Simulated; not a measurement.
Pb: the effect of functional

The system is Pb.

```
Pb
1.0
     3.54825    0.00000    0.00000
    -1.77413    3.07288    0.00000
     0.00000    0.00000    5.69964
Pb
2
Direct
  0.66667 0.33333 0.75000
  0.33333 0.66667 0.25000
```

This isn't the form of Pb at room conditions, which is fcc.

The cell isn't the ideal one: volume scaled by 1.06.

Alike in all runs:

```yaml
Program: an electronic-structure code
Task: single point
Potentials_or_basis: all-electron LAPW, scalar-relativistic
Cutoff: 153 eV (chosen from the basis error)
Basis_error_allowed: 0.001 eV/atom
k_mesh: 9 × 9 × 5
Occupations: fermi-dirac, width 0.05 eV
Spin: no spin polarisation
```

Q: One run gave: pressure -1.5 GPa. Which functional did it use?
A. r2SCAN
B. LDA
C. PBEsol

A: C.

```csv
functional,pressure (GPa)
LDA,-2.9
PBEsol,-1.5
r2SCAN,0.1
```

Run times: 3 timed runs behind this (inputs of 2 atoms) needed 21 to 29 s of wall time each, on one thread of Intel Xeon at 2.5 GHz (Skylake/Cascade Lake). The hosts were shared, and the program was a development build.
